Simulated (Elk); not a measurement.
CsI:

```
Cs I
1.0
     4.56670    0.00000    0.00000
     0.00000    4.56670    0.00000
     0.00000    0.00000    4.56670
Cs I
1 1
Direct
  0.00000 0.00000 0.00000
  0.50000 0.50000 0.50000
```

Base run:

| Item | Value |
| --- | --- |
| Program | Elk 11.2.3 (patched build) |
| Functional | PBEsol |
| Potentials or basis | APW+lo |
| rgkmax | 8 |
| k mesh | 6 × 6 × 6 |
| Occupations | fermi-dirac, width 0.05 eV |
| Spin | spin-orbit coupling, no magnetisation |

Its results: band gap on the k mesh 3.47 eV, direct.

Q: The run is repeated on the same cell with these changes: spin from spin-orbit coupling, no magnetisation to no spin polarisation; tasks from [0, 21, 33, 43, 53] to [0, 21]. What comes out?

A: Band gap on the k mesh 3.72 eV, indirect (least direct gap 3.81 eV).

Caveats: some core charge leaks from the spheres; spin-orbit coupling enters by a second variation, which tends to give splittings of heavy p shells too low and no reliable volumes (some runs); spin-orbit coupling is left out, which moves the levels of the heavy elements (some runs).

Wall-clock times with 2 atoms in the input: PBEsol band structure, 5.7 s; PBEsol band structure with spin-orbit coupling, 35 s. They ran on 4 threads of AMD EPYC 9R45 (Zen 5). Launch command: `OMP_NUM_THREADS=4 elk`. This isn't a like-for-like benchmark. The hosts were shared with other jobs.
